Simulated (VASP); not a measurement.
A run of VASP 6.6.1:

INCAR

```
SYSTEM = MgH2O2
ALGO = Fast ; EDIFF = 1E-6
ENCUT = 520 ; ISIF = 2
ISMEAR = 0 ; LASPH = .True.
LCHARG = .True. ; LELF = .True.
LREAL = .False. ; LVHAR = .True.
LWAVE = .False. ; NBANDS = 16
NELM = 100 ; PREC = Accurate
SIGMA = 0.05
```

File KPOINTS:

```
k-points
0
Gamma
  9 9 6
  0 0 0
```

POSCAR

```
MgH2O2
1.0
    3.3954097261      0.0000000000      0.0000000000
   -1.6977048631      2.9405110791      0.0000000000
    0.0000000000      0.0000000000      4.3561366500
Mg H O
1 2 2
Direct
    0.3333333333      0.6666666667      0.9727820000
    0.6666666667      0.3333333333      0.0204490000
    0.0000000000      0.0000000000      0.4179460000
    0.6666666667      0.3333333333      0.8036020000
    0.0000000000      0.0000000000      0.2046850000
```

Potentials or basis: VASP PAW LDA potentials, release 64 (Mg, H, O).

The run is started by

```bash
$ cat potpaw_LDA.64/Mg/POTCAR potpaw_LDA.64/H/POTCAR potpaw_LDA.64/O/POTCAR > POTCAR
$ mpirun -np 1 vasp_std > vasp.out
```

Hardware: 1 thread of Intel(R) Xeon(R) Platinum 8559C (Emerald Rapids) (shared host).

Question: How long does it take, and how much memory?

Answer: Run time: 26 s on 1 thread of Intel(R) Xeon(R) Platinum 8559C (Emerald Rapids), with other jobs on the host, peak memory 0.17 GiB. Counts: scf iterations 14, k points 62.
